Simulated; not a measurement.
**Run on MnAu2 (I4/mmm) — total moment held at 1.6 μB**

Theory: DFT, PBE, all-electron PAW with datasets made for the crystal, scalar-relativistic.

Command: `dft run input.yaml --threads 2 --pin off --max-ram 6144MiB --backend cpu --events-out ev --progress --plain --runs-dir out`

```yaml
crystal:
  lattice:
    - [-1.6815, 1.6815, 4.296]
    - [1.6815, -1.6815, 4.296]
    - [1.6815, 1.6815, -4.296]
  atoms:
    - { symbol: Mn, position: [0.0, 0.0, 0.0], spin: 1.6 }
    - { symbol: Au, position: [0.35, 0.35, 0.0] }
    - { symbol: Au, position: [0.65, 0.65, 0.0] }
magnetization:
  spin_polarized: true
  initial_magnetization: 1.6
  spin_locking: { lock_magnetization: hard }
kpoints:
  mp_grid: { grid: [14, 14, 14] }
scf:
  occupations: { method: fermi_dirac, width: 0.05 }
  lower_state_search: "off"
hamiltonian:
  xc: pbe
  pseudopotentials: { kind: all_electron, datasets: crystal }
output:
  forces: true
  stress: true
  eigenvalues: false
```

Output:

```
settings of this run that can trade accuracy for cost: output.eigenvalues: false. Do not mix this run's numbers with those of runs without the same settings; the input reference describes each key
basis.fft_grid_basis auto: the FFT boxes are laid along the combinations [[1, 0, 1], [0, 1, 1], [0, 0, 1]] of the cell's own vectors, 3.363, 3.363 and 4.910 Å long. The dense box has 20×20×30 points. Along the cell's own vectors, as sized, it would have 30×30×30, 2.25 times as many. Of the 16 symmetry operations that the crystal satisfies within crystal.symmetry.tolerance (time reversal apart; of  …
hamiltonian.pseudopotentials.datasets: crystal makes datasets for this crystal and solves the spheres of its atoms anew in each pass: cutoff 300.0 eV, the density's 1200.0 eV; for an error of 0.50 meV an atom under PBE, 1.5 meV for the cell; an energy difference from a run of another recipe may be off by several times the error for the cell, under r2SCAN by more, where some 0.1 meV an atom stays a …
Engine: dft
Pseudopotentials: kind: all_electron
Pseudopotential: Mn, paw, valence charge 15, recommended cutoff 300 eV (normal), crystal/all_electron/pbe/scalar/gaussian/Mn, Koelling and Harmon's equation, gaussian nucleus
Pseudopotential: Au, paw, valence charge 19, recommended cutoff 300 eV (normal), crystal/all_electron/pbe/scalar/gaussian/Au, Koelling and Harmon's equation, gaussian nucleus
Functional definition: PBE
  parameter kappa = 0.804
  parameter beta = 0.06672455060314922
  exchange = pbe_x(kappa = kappa, mu = beta*pi^2/3)
  correlation = pbe_c(beta = beta)
Crystal: 3 atoms, lattice volume = 48.587 Å³
Basis set: ecut = 300 eV, 577 PW (Γ), FFT grids on a1+a3, a2+a3, a3, exchange–correlation on 40×40×60 points (8 copies of the dense FFT grid, shifted against one another)
Bands: 33, of which v1, the nominal top of the filled ones, is band 27 counted from 1 (26 counted from 0)
Symmetry: 16 space group operations
Space group: I4/mmm (ITA 139), of the structure as read, at distance tolerance 3.6e-5 Å
Magnetic group: BNS 139.531 (UNI 1191), of the structure as read, at distance tolerance 3.6e-5 Å
k-points: 244 of 2744
Non-local potential: Mn, projectors of the file, l = 0: 3, l = 1: 2, l = 2: 2
Non-local potential: Au, projectors of the file, l = 0: 2, l = 1: 2, l = 2: 2
PAW form: soft (Blöchl's): semilocal exchange-correlation on the pseudo side does not see the compensation charge
PAW one-centre angular grid: Mn, 590 points (default); XC on its mesh's 1939 points in the sphere
PAW one-centre angular grid: Au, 590 points (default); XC on its mesh's 1793 points in the sphere
Initial density: superposition of atomic densities (chi_scale 0.1, normalization cell, long waves kept (reshape's long-wave potential 0.00 eV rms))
Starting moments: Σ|m| = 1.6 μB on 1 of 3 sites
Initial wavefunctions: pseudopotential atomic-orbital guess
Functional: x = pbe(κ = 0.804, μ = 0.2195149727645171), c = pbe(β = 0.06672455060314922)
iter 1 solved again at ethr=1.00e-1 eV; its pass at ethr=1.00e-1 eV (dr2=8.03e1 eV) is discarded
SCF iter   1: F=—  HF=-1065983.694457 eV  |F-HF|=—  |Δ(HF+E_count)|=         —  Δρ=1.72e-1 (↑1.40e-1 ↓1.72e-1)  dr2=8.07e1  dr2_m=1.29e-1  M=1.600 μB ∫|m|=1.630 μB  β_m=0.30  ethr=1.00e-1  ⟨swp⟩=2.0  Hψ=77157  notcnv=0
preconditioner: auto → Kerker (q_TF=auto, 2.768 Å⁻¹)  [metal: Δε(μ)=0.001 eV  Ē_g=7.019 eV  σ=0.050 eV  W_gap=0.00  n_scr=14 (ndim 8)  ℏωp=28.7 eV  f_vac=0.000  D(μ)=5.52/eV (n_scr^D=78)]
spin=Collinear: Kerker preconditioning applied to the charge; magnetization (m = ρ↑ − ρ↓) channel mixes plain (no charge-response kernel on spin).
[...]
SCF iter  25: F=—  HF=-1065976.729513 eV  |F-HF|=—  |Δ(HF+E_count)|=   1.63e-4  Δρ=1.35e-4 (↑6.45e-5 ↓1.35e-4)  dr2=2.68e-6  dr2_m=3.66e-6  M=1.600 μB ∫|m|=2.027 μB  β_m=0.89  ethr=3.31e-8  ⟨swp⟩=4.0  Hψ=40270  notcnv=0
SCF iter  26: F=—  HF=-1065976.729527 eV  |F-HF|=—  |Δ(HF+E_count)|=   1.31e-5  Δρ=6.31e-5 (↑2.48e-5 ↓6.31e-5)  dr2=1.23e-6  dr2_m=6.93e-7  M=1.600 μB ∫|m|=2.028 μB  β_m=0.72  ethr=5.05e-9  ⟨swp⟩=3.3  Hψ=35425  notcnv=0
SCF iter  27: F=—  HF=-1065976.729529 eV  |F-HF|=—  |Δ(HF+E_count)|=   2.90e-6  Δρ=8.13e-6 (↑3.16e-6 ↓8.13e-6)  dr2=3.27e-8  dr2_m=9.30e-9  M=1.600 μB ∫|m|=2.029 μB  β_m=0.86  ethr=2.33e-9  ⟨swp⟩=3.2  Hψ=35396  notcnv=0
[...]
Harris-Foulkes:  -1065976.729528 eV  (|F-HF|=0.00e0)
Internal energy: -1065976.696690 eV  (E = F + TS)
E sigma→0 (E₀):  -1065976.713109 eV
Entropy (-TS):   -0.032838 eV (-10.946 meV/atom)
Past the cutoff: the bands carry plane waves up to 1.75 times it, of which those up to 1.5 times it add -0.000585 eV an atom, each by itself; the spheres take 0.000385 eV an atom off the energy for waves past 1.75 times it
By the cutoff:   a pressure is off by up to 0.009 GPa (1.2 times the spheres' own share and the shells' term, over an atom's volume, and 0.004 GPa: a bound that held against runs at twice the plane waves)
Past the cutoffs: a stress includes 0.0009 GPa for waves and charges beyond them, in addition to the slope of what the spheres take
In the spheres:  the bands' charges fall short by 1.1e-5 e at most (sound up to 1e-3)
Fermi energy:    22.311471 (↑ 21.930582, ↓ 22.692359) eV
--- Per-component energies (eV) ---
  E_band       = -491.051355
  E_kinetic    = 685.340439
  E_local      = -4255.536265  (includes V_loc(G=0)·N_el)
  E_nonlocal   = 123.861691
  E_hartree    = 2186.095246
  E_xc         = -222.664542
  E_vxc        = -288.309175  (∫ρ·V_xc dr)
  E_paw        = -1072082.637567  (= ΣΔE_a)
  E_vpaw       = -16431.166634  (= ΣTr[D̂ρ^β])
  E_ewald      = -7713.720024
  E_smearing   = -0.032838  (= −TS)
  E_closure    = 15302.564331  (closes the sum)
  Σ components = -1065976.729528   (vs F -1065976.729528, Δ=0.00e0)
  The terms above E_closure are by the made datasets' own strengths, without shells solved beside the bands.
--- Forces (eV/Å), atoms counted from 1 ---
  atom   1  Mn    -0.00000000     0.00000000     0.00000000
  atom   2  Au     0.00000000    -0.00000000    -1.85534928
  atom   3  Au     0.00000000     0.00000000     1.85534928
  max |Σ_I F_I| component: 6.66e-16 eV/Å
--- Stress (GPa, compression-positive) ---
       -1.297009       0.000000       0.000000
        0.000000      -1.297009      -0.000000
       -0.000000       0.000000       9.322570
  P = ⅓ Tr σ = 2.2429 GPa (22.429 kbar)
settings of this run that can trade accuracy for cost: output.eigenvalues: false. Do not mix this run's numbers with those of runs without the same settings; the input reference describes each key
```

Site moments (μB): Mn1 1.76, Au2 -0.03, Au3 -0.03. Cell moment 1.60 μB.

The magnetic group in the log treats spin as a scalar label, without spin–orbit coupling.

The runs typed with the search for lower states off end where their start leads. Spin–orbit coupling is left out although heavy atoms are present. The magnetic state is the one that this cell and start allow. It needn't be the compound's measured order, which may need a larger cell or be absent.

It took 2.5 min on 2 threads of Arm Neoverse V1, with other jobs on the host, peak memory 1.9 GiB.
